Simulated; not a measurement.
## YC2: a fit and a missing row

YC2, I4/mmm, a = 3.623 Å, c = 6.152 Å. The structure is a COD entry; whether it is the stable form wasn't checked. The program: PBEsol, PAW, 420 eV, Γ-centred 16×16×16 mesh on 3 atoms, Gaussian smearing 0.10 eV; no spin polarisation. Shape and atoms are relaxed at each volume; pressure is positive in compression.

```tsv
V (Å³/atom)	P (GPa)
12.650	8.40
13.054	3.86
13.458	0.00
13.862	?
14.265	-6.04
```

Problem. Take V0 = 13.458 Å³/atom, fit the third-order Birch–Murnaghan form to the other rows, and predict the missing pressure.

Solution. With the Eulerian strain f = ½[(V0/V)^(2/3) − 1] and y = P/[3f(1 + 2f)^(5/2)], the form is the line y = B0 + 1.5 B0 (B0′ − 4) f. Rows (f, y): 0.02107, 119.9; 0.01026, 119.2; -0.01904, 116.5. Means f = 0.004097, y = 118.53; Σ(Δf)² = 0.0008614, ΣΔfΔy = 0.07435; the slope is their ratio. y = 118.2 + 86.31 f GPa, so B0 = 118.2 GPa and B0′ = 4 + 2 × (86.31)/(3 × 118.2) = 4.49. At V = 13.862, f = -0.00976, y = 117.36 and P = -3.27 GPa. The run gave -3.28 GPa, so the fit is 0.01 GPa too high, within twice the rms miss on the fitted rows (0.007 GPa).

Wall-clock times with 3 atoms in the input, where recorded: PBEsol fixed-volume relaxation (7 runs), 38 to 43 s each; PBEsol cell relaxation, 78 s. They ran on one thread of Arm Neoverse V2. Each time covers all that its run computed. The hosts were shared, and the program was a development build.
